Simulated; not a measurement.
input.yaml

```yaml
crystal:
  lattice:
    - [-2.4085, 3.855, 4.1315]
    - [2.4085, -3.855, 4.1315]
    - [2.4085, 3.855, -4.1315]
  atoms:
    - { symbol: Sr, position: [0.3, 0.05, 0.25] }
    - { symbol: Sr, position: [0.7, 0.95, 0.75] }
    - { symbol: Ag, position: [0.89, 0.34, 0.55] }
    - { symbol: Ag, position: [0.29, 0.34, 0.95] }
    - { symbol: Ag, position: [0.11, 0.66, 0.45] }
    - { symbol: Ag, position: [0.71, 0.66, 0.05] }
basis:
  ecutwfc: 420
kpoints:
  mp_grid: { grid: [10, 10, 10] }
hamiltonian:
  xc: pbe
scf:
  occupations: { method: gaussian, width: 0.1 }
output:
  forces: true
  stress: true
  eigenvalues: true
  write_density: true
  write_potential: true
  elf: true
  volumetric_format: npy
relax:
  adjacent_minimum: "off"
  f_tol: 0.005
  max_steps: 80
  cell: { stress_tol: 0.05 }
```

Command:
```bash
dft run input.yaml --threads 1 --pin off --max-ram 2560MiB --backend cpu --events-out ev --progress --plain --runs-dir out
```

The calculation used DFT PBE, scalar-relativistic, plane waves, PAW.

Abridged output:

```
Pseudopotentials: kind: paw
Pseudopotential: Sr, paw, valence charge 10, recommended cutoff 420 eV (normal)
Pseudopotential: Ag, paw, valence charge 19, recommended cutoff 420 eV (normal)
Functional definition: PBE
Crystal: 6 atoms, lattice volume = 153.440 Å³
Basis set: ecut = 420 eV, 3013 PW (Γ), exchange–correlation on 90×90×90 points (8 copies of the dense FFT grid, shifted against one another)
Bands: 58, of which v1, the nominal top of the filled ones, is band 48 counted from 1 (47 counted from 0)
Symmetry: 8 space group operations
Space group: Imma (ITA 74), of the structure as read, at distance tolerance 5.4e-5 Å
k-points: 171 of 1000
Initial density: superposition of atomic densities (neutral atoms: chi_scale 0, normalization atom), corrected by the library's trained network
Initial wavefunctions: pseudopotential atomic-orbital guess
Functional: x = pbe(κ = 0.804, μ = 0.21951497), c = pbe(β = 0.06672455)
SCF iter   1: F=—  HF=-37452.483056 eV  |F-HF|=—  |Δ(HF+E_count)|=         —  Δρ=1.19e-3  dr2=2.21e-3  ethr=1.77e-3  ⟨swp⟩=9.2  Hψ=44848  notcnv=0  defer=26
SCF iter   2: F=—  HF=-37452.488483 eV  |F-HF|=—  |Δ(HF+E_count)|=   5.43e-3  Δρ=1.22e-3  dr2=4.10e-3  ethr=2.30e-6  ⟨swp⟩=3.0  Hψ=23814  notcnv=0  defer=33
SCF iter   3: F=—  HF=-37452.488035 eV  |F-HF|=—  |Δ(HF+E_count)|=   4.49e-4  Δρ=6.72e-4  dr2=1.51e-3  ethr=2.30e-6  ⟨swp⟩=2.0  Hψ=13192  notcnv=0  defer=33
SCF iter   4: F=—  HF=-37452.487783 eV  |F-HF|=—  |Δ(HF+E_count)|=   2.52e-4  Δρ=2.02e-4  dr2=1.12e-4  ethr=1.57e-6  ⟨swp⟩=2.0  Hψ=13160  notcnv=0  defer=33
SCF iter   5: F=—  HF=-37452.487772 eV  |F-HF|=—  |Δ(HF+E_count)|=   1.11e-5  Δρ=8.16e-5  dr2=1.51e-5  ethr=1.17e-7  ⟨swp⟩=2.0  Hψ=13743  notcnv=0  defer=33
SCF iter   6: F=—  HF=-37452.487607 eV  |F-HF|=—  |Δ(HF+E_count)|=   1.65e-4  Δρ=2.12e-5  dr2=8.63e-7  ethr=1.57e-8  ⟨swp⟩=2.0  Hψ=14322  notcnv=0  defer=33
SCF iter   7: F=—  HF=-37452.487607 eV  |F-HF|=—  |Δ(HF+E_count)|=   2.04e-7  Δρ=7.69e-6  dr2=2.02e-7  ethr=8.99e-10  ⟨swp⟩=2.0  Hψ=14100  notcnv=0  defer=33
SCF iter   8: F=-37452.487607 eV  HF=-37452.487607 eV  |F-HF|=3.02e-8  |Δ(HF+E_count)|=   1.90e-8  Δρ=3.12e-6  dr2=3.75e-8  ethr=1.04e-10  ⟨swp⟩=14.6  Hψ=73555  notcnv=0
SCF 1 converged in 8 iterations: F = -37452.487607 eV  dr2 = 3.75e-8
relax step   1: F+E_penalty+E_count = -37452.48760700 eV  Δ(F+E_penalty+E_count) = +0.000e0 eV  max|allowed force component| = 2.157e-1 eV/Å  Δτ_max = 0.0000 Å  P = +1.316 GPa  Ω = 153.440 Å³  (8 SCF iters, dr2 threshold 1.00e-7 eV, accepted)
Crystal: 6 atoms, lattice volume = 158.289 Å³
Basis set: ecut = 420 eV, 3087 PW (Γ), exchange–correlation on 90×90×90 points (8 copies of the dense FFT grid, shifted against one another)
Initial density: handed on by an earlier stage of this run
Initial wavefunctions: those handed on with the density
SCF iter   1: F=—  HF=-37452.561906 eV  |F-HF|=—  |Δ(HF+E_count)|=         —  Δρ=5.05e-3  dr2=1.17e-1  ethr=1.21e-4  ⟨swp⟩=1.5  Hψ=50606  notcnv=0
SCF iter   2: F=—  HF=-37452.543574 eV  |F-HF|=—  |Δ(HF+E_count)|=   1.83e-2  Δρ=2.64e-3  dr2=4.27e-2  ethr=1.21e-4  ⟨swp⟩=1.0  Hψ=9918  notcnv=0
SCF iter   3: F=—  HF=-37452.534347 eV  |F-HF|=—  |Δ(HF+E_count)|=   9.23e-3  Δρ=1.11e-3  dr2=9.02e-3  ethr=4.45e-5  ⟨swp⟩=2.0  Hψ=10356  notcnv=0
SCF iter   4: F=—  HF=-37452.532310 eV  |F-HF|=—  |Δ(HF+E_count)|=   2.04e-3  Δρ=5.18e-4  dr2=6.75e-4  ethr=9.40e-6  ⟨swp⟩=2.1  Hψ=14241  notcnv=0
SCF iter   5: F=—  HF=-37452.532211 eV  |F-HF|=—  |Δ(HF+E_count)|=   9.88e-5  Δρ=2.04e-4  dr2=9.53e-5  ethr=7.03e-7  ⟨swp⟩=2.0  Hψ=14112  notcnv=0
SCF iter   6: F=—  HF=-37452.532051 eV  |F-HF|=—  |Δ(HF+E_count)|=   1.60e-4  Δρ=6.22e-5  dr2=6.79e-6  ethr=9.93e-8  ⟨swp⟩=2.0  Hψ=15007  notcnv=0
SCF iter   7: F=-37452.532053 eV  HF=-37452.532052 eV  |F-HF|=2.04e-7  |Δ(HF+E_count)|=   1.03e-6  Δρ=1.26e-5  dr2=3.80e-7  ethr=6.25e-10  ⟨swp⟩=11.4  Hψ=83020  notcnv=0
SCF 2 converged in 7 iterations: F = -37452.532053 eV  dr2 = 3.80e-7
relax step   2: F+E_penalty+E_count = -37452.53205268 eV  Δ(F+E_penalty+E_count) = -4.445e-2 eV  max|allowed force component| = 3.578e-2 eV/Å  Δτ_max = 0.0690 Å  P = -0.108 GPa  Ω = 158.289 Å³  energy of the carried Pulay correction = -9.793e-4 eV  (7 SCF iters, dr2 threshold 6.00e-7 eV, accepted)
Crystal: 6 atoms, lattice volume = 158.056 Å³
Basis set: ecut = 420 eV, 3073 PW (Γ), exchange–correlation on 90×90×90 points (8 copies of the dense FFT grid, shifted against one another)
SCF iter   1: F=—  HF=-37452.534002 eV  |F-HF|=—  |Δ(HF+E_count)|=         —  Δρ=7.24e-4  dr2=1.97e-3  ethr=1.86e-6  ⟨swp⟩=3.0  Hψ=42611  notcnv=0
SCF iter   2: F=—  HF=-37452.533687 eV  |F-HF|=—  |Δ(HF+E_count)|=   3.15e-4  Δρ=3.89e-4  dr2=6.16e-4  ethr=1.86e-6  ⟨swp⟩=1.1  Hψ=9928  notcnv=0
SCF iter   3: F=—  HF=-37452.533544 eV  |F-HF|=—  |Δ(HF+E_count)|=   1.43e-4  Δρ=1.22e-4  dr2=4.71e-5  ethr=6.42e-7  ⟨swp⟩=2.0  Hψ=13778  notcnv=0
SCF iter   4: F=—  HF=-37452.533381 eV  |F-HF|=—  |Δ(HF+E_count)|=   1.63e-4  Δρ=4.70e-5  dr2=6.00e-6  ethr=4.91e-8  ⟨swp⟩=2.6  Hψ=16236  notcnv=0
SCF iter   5: F=—  HF=-37452.533380 eV  |F-HF|=—  |Δ(HF+E_count)|=   1.15e-6  Δρ=1.65e-5  dr2=7.89e-7  ethr=6.25e-9  ⟨swp⟩=2.5  Hψ=14968  notcnv=0
SCF iter   6: F=-37452.533380 eV  HF=-37452.533380 eV  |F-HF|=4.25e-8  |Δ(HF+E_count)|=   7.68e-8  Δρ=6.16e-6  dr2=9.03e-8  ethr=1.42e-10  ⟨swp⟩=11.8  Hψ=73369  notcnv=0
SCF 3 converged in 6 iterations: F = -37452.533380 eV  dr2 = 9.03e-8
relax step   3: F+E_penalty+E_count = -37452.53337969 eV  Δ(F+E_penalty+E_count) = -1.327e-3 eV  max|allowed force component| = 1.150e-2 eV/Å  Δτ_max = 0.0085 Å  P = -0.037 GPa  Ω = 158.056 Å³  energy of the carried Pulay correction = -9.329e-4 eV  (6 SCF iters, dr2 threshold 1.36e-7 eV, accepted)
Crystal: 6 atoms, lattice volume = 157.896 Å³
Basis set: ecut = 420 eV, 3077 PW (Γ), exchange–correlation on 90×90×90 points (8 copies of the dense FFT grid, shifted against one another)
SCF iter   1: F=—  HF=-37452.533903 eV  |F-HF|=—  |Δ(HF+E_count)|=         —  Δρ=4.24e-4  dr2=2.58e-4  ethr=5.82e-7  ⟨swp⟩=3.0  Hψ=49047  notcnv=0
SCF iter   2: F=—  HF=-37452.533839 eV  |F-HF|=—  |Δ(HF+E_count)|=   6.40e-5  Δρ=2.39e-4  dr2=8.21e-5  ethr=2.69e-7  ⟨swp⟩=2.0  Hψ=14012  notcnv=0
SCF iter   3: F=—  HF=-37452.533821 eV  |F-HF|=—  |Δ(HF+E_count)|=   1.79e-5  Δρ=7.17e-5  dr2=1.53e-5  ethr=8.56e-8  ⟨swp⟩=2.0  Hψ=13835  notcnv=0
SCF iter   4: F=—  HF=-37452.533661 eV  |F-HF|=—  |Δ(HF+E_count)|=   1.59e-4  Δρ=3.60e-5  dr2=4.60e-6  ethr=1.59e-8  ⟨swp⟩=2.0  Hψ=14095  notcnv=0
SCF iter   5: F=—  HF=-37452.533661 eV  |F-HF|=—  |Δ(HF+E_count)|=   6.89e-7  Δρ=1.08e-5  dr2=3.33e-7  ethr=4.79e-9  ⟨swp⟩=2.0  Hψ=14034  notcnv=0
SCF iter   6: F=-37452.533661 eV  HF=-37452.533661 eV  |F-HF|=7.21e-9  |Δ(HF+E_count)|=   1.52e-8  Δρ=2.87e-6  dr2=2.10e-8  ethr=2.76e-11  ⟨swp⟩=7.1  Hψ=69151  notcnv=0
SCF 4 converged in 6 iterations: F = -37452.533661 eV  dr2 = 2.10e-8
relax step   4: F+E_penalty+E_count = -37452.53366059 eV  Δ(F+E_penalty+E_count) = -2.809e-4 eV  max|allowed force component| = 4.796e-3 eV/Å  Δτ_max = 0.0055 Å  P = +0.013 GPa  Ω = 157.896 Å³  energy of the carried Pulay correction = -9.011e-4 eV  (6 SCF iters, dr2 threshold 2.65e-8 eV, accepted)
Initial wavefunctions: pseudopotential atomic-orbital guess (no wavefunctions were taken with the density)
SCF iter   1: F=—  HF=-37452.534663 eV  |F-HF|=—  |Δ(HF+E_count)|=         —  Δρ=5.68e-5  dr2=8.56e-7  ethr=2.41e-6  ⟨swp⟩=3.0  Hψ=68989  notcnv=0
SCF iter   2: F=—  HF=-37452.534507 eV  |F-HF|=—  |Δ(HF+E_count)|=   1.57e-4  Δρ=2.79e-5  dr2=2.26e-7  ethr=8.91e-10  ⟨swp⟩=3.2  Hψ=22736  notcnv=0
SCF iter   3: F=—  HF=-37452.534508 eV  |F-HF|=—  |Δ(HF+E_count)|=   1.11e-6  Δρ=5.78e-6  dr2=1.40e-8  ethr=2.35e-10  ⟨swp⟩=2.0  Hψ=14022  notcnv=0
SCF iter   4: F=—  HF=-37452.534508 eV  |F-HF|=—  |Δ(HF+E_count)|=   3.40e-8  Δρ=6.73e-7  dr2=1.48e-9  ethr=1.46e-11  ⟨swp⟩=2.0  Hψ=14385  notcnv=0
SCF iter   5: F=—  HF=-37452.534508 eV  |F-HF|=—  |Δ(HF+E_count)|=  1.75e-10  Δρ=3.81e-7  dr2=3.50e-10  ethr=1.54e-12  ⟨swp⟩=2.4  Hψ=15708  notcnv=0
SCF iter   6: F=-37452.534508 eV  HF=-37452.534508 eV  |F-HF|=1.46e-11  |Δ(HF+E_count)|=  2.18e-11  Δρ=1.03e-7  dr2=2.62e-11  ethr=1.00e-12  ⟨swp⟩=6.1  Hψ=54716  notcnv=0
SCF 5 converged in 6 iterations: F = -37452.534508 eV  dr2 = 2.62e-11
SCF converged after 6 iterations
Free energy (F): -37452.534508 eV
Harris-Foulkes:  -37452.534508 eV  (|F-HF|=1.46e-11)
Internal energy: -37452.522909 eV  (E = F + TS)
E sigma→0 (E₀):  -37452.528708 eV
Entropy (-TS):   -0.011599 eV (-1.933 meV/atom)
Fermi energy:    11.045203 eV
--- Per-component energies (eV) ---
  E_band       = -1564.495781
  E_kinetic    = 2598.749215
  E_local      = -14002.022854  (includes V_loc(G=0)·N_el)
  E_nonlocal   = 721.263045
  E_hartree    = 6053.854028
  E_xc         = -1085.411055
  E_vxc        = -1262.440010  (∫ρ·V_xc dr)
  E_paw        = -20996.561414  (= ΣΔE_a)
  E_vpaw       = -1727.754694  (= ΣTr[D̂ρ^β])
  E_aug_tail   = 0.001238  (compensation charges beyond the density's cutoff)
  E_ewald      = -10742.395113
  E_smearing   = -0.011599  (= −TS)
--- Forces (eV/Å), atoms counted from 1 ---
  atom   1  Sr     0.00000000     0.00000000     0.00488457
  atom   2  Sr     0.00000000     0.00000000    -0.00488457
  atom   3  Ag     0.00000000    -0.00042506    -0.00123870
  atom   4  Ag     0.00000000     0.00042506    -0.00123870
  atom   5  Ag     0.00000000     0.00042506     0.00123870
  atom   6  Ag     0.00000000    -0.00042506     0.00123870
--- Stress (GPa, compression-positive) ---
       -0.020776       0.000000       0.000000
        0.000000       0.014356       0.000000
        0.000000       0.000000       0.031019
  P = ⅓ Tr σ = 0.0082 GPa (0.082 kbar)
--- Band table (eV; the first three rows and the last of 171) ---
  k-point 0: bands = ["-81.0395", "-81.0348", "-81.0307", "-81.0283", "-44.5489", "-44.5464", "-44.5418", "-44.5187", "-44.5166", "-44.5161", "-44.5087", "-44.4791", "-44.4741", "-44.4681", "-44.4657", "-44.4578", "-24.7399", "-24.7204", "-6.8920", "-6.7947", "-6.7398", "-6.7321", "-6.7314", "-6.6756", "5.1824", "5.8529", "5.8813", "5.9526", "5.9614", "6.0424", "6.0834", "6.2642", "6.2863", "6.4684", "6.4980", "6.5281", "6.5926", "6.6249", "6.6601", "6.8789", "6.9379", "7.1294", "7.3641", "7.4072", "7.4550", "9.3193", "10.4613", "11.4691", "11.4725", "11.8376", "12.1056", "12.5079", "12.9247", "14.4777", "15.4121", "15.5599", "16.0083", "16.1047"]
  k-point 1: bands = ["-81.0393", "-81.0346", "-81.0309", "-81.0285", "-44.5491", "-44.5455", "-44.5421", "-44.5178", "-44.5172", "-44.5157", "-44.5078", "-44.4797", "-44.4749", "-44.4732", "-44.4616", "-44.4575", "-24.7394", "-24.7209", "-6.8869", "-6.7952", "-6.7475", "-6.7344", "-6.7271", "-6.6807", "5.2815", "5.8140", "5.8764", "5.9025", "6.0250", "6.0881", "6.0956", "6.2211", "6.2422", "6.4701", "6.4788", "6.5083", "6.6050", "6.6220", "6.7581", "6.8983", "6.9516", "7.1084", "7.3283", "7.4409", "7.4783", "9.2848", "10.1745", "11.5876", "11.6412", "11.7761", "12.0191", "12.4533", "12.9511", "14.5556", "15.3686", "15.4058", "15.8524", "16.1594"]
  k-point 2: bands = ["-81.0386", "-81.0341", "-81.0316", "-81.0289", "-44.5494", "-44.5430", "-44.5430", "-44.5195", "-44.5161", "-44.5124", "-44.5060", "-44.4812", "-44.4798", "-44.4773", "-44.4578", "-44.4565", "-24.7377", "-24.7220", "-6.8723", "-6.7970", "-6.7603", "-6.7400", "-6.7236", "-6.6946", "5.5367", "5.7395", "5.8570", "5.9479", "6.0685", "6.0953", "6.0973", "6.1172", "6.2881", "6.3564", "6.4627", "6.5232", "6.5683", "6.8177", "6.8356", "6.9529", "6.9581", "7.0855", "7.3090", "7.4013", "7.5861", "9.2300", "9.7038", "11.3274", "11.7360", "11.8684", "12.1122", "12.2866", "13.0224", "14.2931", "14.8025", "15.8637", "15.9564", "16.1724"]
  k-point 170: bands = ["-81.0383", "-81.0359", "-81.0318", "-81.0271", "-44.5508", "-44.5445", "-44.5388", "-44.5292", "-44.5228", "-44.5016", "-44.4975", "-44.4887", "-44.4756", "-44.4725", "-44.4697", "-44.4503", "-24.7340", "-24.7259", "-6.9142", "-6.8236", "-6.7636", "-6.7141", "-6.7052", "-6.6644", "5.6944", "5.8345", "5.8762", "5.8942", "5.9790", "6.0869", "6.1988", "6.2649", "6.2716", "6.3630", "6.5074", "6.5774", "6.5832", "6.7867", "6.8462", "6.9147", "7.0560", "7.2704", "7.3504", "7.4338", "8.0392", "8.0422", "8.5656", "9.3941", "12.2400", "12.6595", "14.0911", "14.1727", "14.3019", "14.4537", "14.7615", "14.9106", "15.4657", "15.4747"]
--- Relaxed structure (4 steps of the walk, 4 accepted, 1 SCFs on fresh bases) ---
  F+E_penalty+E_count = -37452.53450780 eV   max|allowed force component| = 4.885e-3 eV/Å   (the final SCF, on the basis selected at the relaxed cell)
  cell:  # Å, volume = 157.8962 Å³
    - [-2.43708782, 3.88677312, 4.16726645]
    - [2.43708782, -3.88677312, 4.16726645]
    - [2.43708782, 3.88677312, -4.16726645]
  atoms:
    - { symbol: Sr, position: [0.29252877, 0.04252877, 0.24999999] }
    - { symbol: Sr, position: [0.70747122, 0.95747122, 0.74999999] }
    - { symbol: Ag, position: [0.88966118, 0.33655275, 0.55310842] }
    - { symbol: Ag, position: [0.28344433, 0.33655275, 0.94689157] }
    - { symbol: Ag, position: [0.11033881, 0.66344724, 0.44689157] }
    - { symbol: Ag, position: [0.71655566, 0.66344724, 0.05310842] }
```

The relaxation met its thresholds.

Time and hardware: the PBE cell relaxation behind this (6 atoms in its input) needed 8.5 min on one thread (processor not recorded). The program was a development build.
